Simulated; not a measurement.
# GdSF (P4/nmm): zero-pressure volume and bulk modulus with r²SCAN + rVV10

One table from this session's results is given with a row withheld; the runs are named, their logs left out.

Method: DFT r²SCAN + rVV10 with U = 4 eV on Gd 4f, scalar-relativistic, plane waves, PAW.

2 further runs of the same task are left out: 2 set aside as unsound or not needed.

## The structure to begin with

It takes space group P4/nmm (No. 129, tetragonal). Conventional cell: a = 3.825 Å, b = 3.825 Å, c = 6.870 Å, α = 90.00°, β = 90.00°, γ = 90.00°. Gd (site symmetry 4mm) is surrounded by 4 F at 2.48 Å and 5 S at 2.84 Å. S (site symmetry 4mm) has 5 Gd at 2.84 Å as nearest neighbours. F (site symmetry -4m2) is surrounded by 4 Gd at 2.48 Å.

As a file:

```
Gd S F
1.0
     3.82490    0.00000    0.00000
     0.00000    3.82490    0.00000
     0.00000    0.00000    6.87010
Gd S F
2 2 2
Direct
  0.50000 0.00000 0.23061
  0.00000 0.50000 0.76939
  0.50000 0.00000 0.64419
  0.00000 0.50000 0.35581
  0.00000 0.00000 0.00000
  0.50000 0.50000 0.00000
```

An earlier run on this cell at PBE+U (U_eff = 6 eV on Gd 4f) gave 2.63 GPa at 16.751 Å³/atom (6×6×4 mesh), gap on the mesh 0.97 eV, moments in the atoms' spheres Gd 6.92; S -0.05 μB.

The first run:

input.yaml

```yaml
crystal:
  lattice:
    - [3.8249025948, 0.0, 0.0]
    - [0.0, 3.8249025948, 0.0]
    - [0.0, 0.0, 6.8701042638]
  atoms:
    - { symbol: Gd, position: [0.5, 0.0, 0.2306135938], spin: 7.62 }
    - { symbol: Gd, position: [0.0, 0.5, 0.7693864062], spin: 7.62 }
    - { symbol: S, position: [0.5, 0.0, 0.6441926473] }
    - { symbol: S, position: [0.0, 0.5, 0.3558073527] }
    - { symbol: F, position: [0.0, 0.0, 0.0] }
    - { symbol: F, position: [0.5, 0.5, 0.0] }
basis:
  ecutwfc: 500
  ecutrho_ratio: 4
kpoints:
  mp_grid: { grid: [6, 6, 4] }
hamiltonian:
  xc: r2scan
  dispersion: rvv10
  hubbard: { sites: [{ species: Gd, l: f, u_eff: 4.0 }] }
scf:
  occupations: { method: gaussian, width: 0.05 }
  lower_state_search: "off"
output:
  forces: true
  stress: true
  eigenvalues: true
  populations: true
magnetization:
  spin_polarized: true
relax:
  f_tol: 0.02
  max_steps: 40
  cell: { stress_tol: 0.2, fix: [volume] }
checkpoint:
  read: start.run
  write: ck
  compress: false
  write_wavefunctions: false
  write_every: 100000
```

start.run holds the state of a PBE+U run on this cell.

Started as:

```console
> dft run input.yaml --threads 8 --pin off --max-ram 12288MiB --backend cpu --events-out ev --progress --plain --runs-dir out
```

Steps of the session up to this table: At the given cell; Stepping to 16.684 Å³/atom; Volume × 0.98 of the new zero; Volume × 1.02 of the new zero; Volume × 0.96 of the new zero; Volume × 1.04 of the new zero.

One table of the session follows, with a row left open; its other results are not shown here.

It belongs to the step «Energy and pressure against volume». 

| volume (Å³/atom) | energy (meV/atom) | pressure (GPa) |
| --- | --- | --- |
| 16.017 | 10.35 | 5.15 |
| 16.351 | 2.50 | 2.44 |
| 16.684 | 0.00 | 0.01 |
| 17.018 | ? | ? |
| 17.352 | 8.95 | -4.15 |

**Question.** Estimate the row for volume (Å³/atom) = 17.018.

Worked estimate for «energy (meV/atom)». A straight line through the neighbours (16.684, 0.00) and (17.352, 8.95) gives 0.00 + (8.95 − 0.00) × (17.018 − 16.684) / (17.352 − 16.684) = 4.47; a parabola fitted to 3 rows on both sides gives 2.15.

**Answer.** energy (meV/atom): 2.31; pressure (GPa): -2.19. In «energy (meV/atom)» the line misses by +2.16 and the parabola by -0.16.

Cost: 7 of the runs behind this (inputs of 6 atoms) needed 9.2 to 36 s of wall time each (median 34 s), on 8 threads of Arm Neoverse V2. Of these: PBE+U fixed-volume relaxation, 9.2 s. The hosts were shared, and the program was a development build.
